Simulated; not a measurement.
## Two inputs for MgF2 with oxygen replacing F

Cell: a supercell of MgF2 (rutile type, P4_2/mnm) built from an entry of the Crystallography Open Database (COD), with all atoms left at the host's positions.

Space group Pmm2 (No. 25); a = 6.5407, b = 9.1560, c = 6.5407 Å.

| site | Wyckoff | site symmetry | x | y | z |
| --- | --- | --- | --- | --- | --- |
| Mg1 | 1a | mm2 | 0.0000 | 0.0000 | 0.0000 |
| Mg2 | 2g | m.. | 0.0000 | 0.3333 | 0.0000 |
| Mg4 | 1c | mm2 | 0.5000 | 0.0000 | 0.5000 |
| Mg5 | 2h | m.. | 0.5000 | 0.3333 | 0.5000 |
| Mg7 | 2g | m.. | 0.0000 | 0.1667 | 0.5000 |
| Mg8 | 1b | mm2 | 0.0000 | 0.5000 | 0.5000 |
| Mg10 | 2h | m.. | 0.5000 | 0.1667 | 0.0000 |
| Mg11 | 1d | mm2 | 0.5000 | 0.5000 | 0.0000 |
| O | 1a | mm2 | 0.0000 | 0.0000 | 0.3030 |
| F14 | 2g | m.. | 0.0000 | 0.3333 | 0.3030 |
| F16 | 1c | mm2 | 0.5000 | 0.0000 | 0.8030 |
| F17 | 2h | m.. | 0.5000 | 0.3333 | 0.8030 |
| F19 | 4i | 1 | 0.3030 | 0.1667 | 0.5000 |
| F20 | 2f | .m. | 0.3030 | 0.5000 | 0.5000 |
| F22 | 4i | 1 | 0.8030 | 0.1667 | 0.0000 |
| F23 | 2f | .m. | 0.8030 | 0.5000 | 0.0000 |
| F25 | 1a | mm2 | 0.0000 | 0.0000 | 0.6970 |
| F26 | 2g | m.. | 0.0000 | 0.3333 | 0.6970 |
| F28 | 1c | mm2 | 0.5000 | 0.0000 | 0.1970 |
| F29 | 2h | m.. | 0.5000 | 0.3333 | 0.1970 |

One atom of each set is listed; the run and its k-mesh use a cell of 36 atoms with edges of 6.54, 6.54, 9.16 Å.

Reference run. Computed with an electronic-structure code: DFT, PBE, plane waves and PAW, scalar-relativistic, 420 eV cutoff, Γ-centred 3×3×2 k-points, Fermi–Dirac smearing 0.01 eV, cell charge -1.

Q: The input is changed as follows: `kpoints.mp_grid.grid`: [3, 3, 2] → [4, 4, 3]; `basis.ecutwfc`: not typed → 25.7 Ry; `scf.occupations.method`: fermi_dirac → gaussian; `scf.occupations.width`: 0.01 → 0.025. What happens to V_zz (10²¹ V/m²) and η?

A: 

| site | V_zz reference | η reference | V_zz changed | η changed |
| --- | --- | --- | --- | --- |
| Mg1 | -2.45 | 0.40 | -2.43 | 0.40 |
| Mg4 | 0.60 | 0.43 | 0.59 | 0.41 |
| Mg5 | 0.65 | 0.78 | 0.65 | 0.76 |
| Mg7 | -1.75 | 0.33 | -1.74 | 0.33 |
| Mg11 | 0.72 | 0.43 | 0.71 | 0.42 |
| O | -2.29 | 0.27 | -2.27 | 0.26 |
| F14 | -4.36 | 0.75 | -4.28 | 0.75 |
| F16 | -5.10 | 0.23 | -5.01 | 0.23 |
| F17 | -4.91 | 0.34 | -4.82 | 0.34 |
| F22 | -5.45 | 0.37 | -5.35 | 0.37 |
| F28 | -6.19 | 0.22 | -6.08 | 0.22 |
| F29 | -4.97 | 0.37 | -4.88 | 0.38 |

The largest change of V_zz is on F28, from -6.19 to -6.08. In per cent, |V_zz| changes by -1 on Mg, -1 on O, -2 on F (all sites that start above 0.5). The table leaves out 8 of the 20 sites, with |V_zz| up to 4.81; their tensors move by 0.09 at most along any direction. The statements above cover all sites. The gap of 2.0 eV is far wider than the smearing, so the levels stay full or empty whatever the smearing's form; with a small gap this would fail. SCF iterations: 9 and 10. New warnings: cutoff below recommended. In the changed run the cutoff of 350 eV lies below the one recommended for these PAW files, yet the gradients stay close to the reference.

On the reference run: The defect repeats with the cell of 36 atoms, so it feels its images: sites between two images don't show the values beside a lone defect, and zeros or small values of η there can come from the images' arrangement. F and Mg carry a gradient in the pure host already, so the values there aren't the defect's effect alone. A uniform background compensates the cell's charge. The neighbours have not yet relaxed around the defect (largest force 2.3 eV/Å), so a real crystal will differ.

Of two timed runs behind this (inputs of 36 atoms), the shorter took 94 s of wall time and the longer 2.6 min, on one thread of Arm Neoverse V2. Launch command: `dft run input.yaml --threads 1 --pin off --max-ram 3072MiB --backend cpu --events-out ev --progress --plain --runs-dir out`. The machines were shared, so the times are rough. The program was a development build.
